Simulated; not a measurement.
Predict the output of the script below (unnamed code through its Python package).

`edit_gdcu.py`
```python
import dft as az
import numpy as np
from tabulate import tabulate

vectors = np.array([
    [3.502, 0.0, 0.0],
    [0.0, 3.502, 0.0],
    [0.0, 0.0, 3.502],
])
system = (
    az.Lattice.of(vectors)
    .atom('Gd', (0.5, 0.5, 0.5))
    .atom('Cu', (0.0, 0.0, 0.0))
    .moments(Gd=9.1)
)

calc = (
    system.calculation()
    .kpoints(6)
    .occupations('gaussian')
    .functional(az.Functional.PBE)
    .spin(az.SpinTreatment.COLLINEAR)
    .band_table()
)
typed = calc.input()
rows = []
for value in [4, 6, 9]:
    edited = typed.set(az.key.basis.ecutrho_ratio, value)
    rep = az.Session.from_dict(edited).plan().execute().report
    rows.append((value, rep['free_energy_ev'], rep['n_iterations'], len(rep['eigenvalues_ev'][0]) if 'eigenvalues_ev' in rep else 0))
print(tabulate(rows, headers=['density ratio', 'F eV', 'iterations', 'bands listed'], floatfmt='.4f', tablefmt='plain'))
print(edited.to_yaml())
```

Running `python edit_gdcu.py` prints:
```text
DeckWarning: basis.ecutwfc = 420 eV, auto-derived from the records' recommended cutoffs: set by Gd (normal level)
DeckWarning: where an SCF of this run starts from atoms to list the orders of its open shells, Gd (site 0, from 0) starts with 6.64 μB on its 4f shell and 0.64 μB on its 5d shell, in the place of the 9.10 μB that the deck gives it: its open shells can hold no more by Hund's first rule. To start from spheres of the given moment, type scf.initial_density.shell_occupations: []
  density ratio         F eV    iterations    bands listed
              4  -15957.8270            13              28
              6  -15957.8270            13              28
              9  -15957.8270            13              28
crystal:
  lattice:
    - [3.502, 0.0, 0.0]
    - [0.0, 3.502, 0.0]
    - [0.0, 0.0, 3.502]
  atoms:
    - { symbol: Gd, position: [0.5, 0.5, 0.5] }
    - { symbol: Cu, position: [0.0, 0.0, 0.0] }
kpoints:
  mp_grid:
    grid: [6, 6, 6]
hamiltonian:
  xc: pbe
magnetization:
  spin_polarized: true
  per_species:
    Gd: 9.1
scf:
  occupations:
    method: gaussian
output:
  eigenvalues: true
basis:
  ecutrho_ratio: 9
```
(Warnings from the package without file and line.)

What to keep in mind:
- Absolute energies stand on the zero of these potentials, so only differences at equal settings mean something. A total without «per atom» is that of the cell as typed.
- Open f shells: without a Hubbard U, without spin-orbit coupling; the state reached hangs on the start and needn't be the lowest.
- The mesh is modest for a metal, so energies can be off by several to tens of meV an atom and pressures by half a GPa or more; differences at equal mesh fare better.
- The starting cell is as deposited in a crystallographic database; the results hold for this polymorph, which needn't be the stable one.
- Run time: 14 s on 1 thread of Arm Neoverse V1, with other jobs on the host, peak memory 0.48 GiB.

(Lines on the test bed's own set-up are left out of the output.)
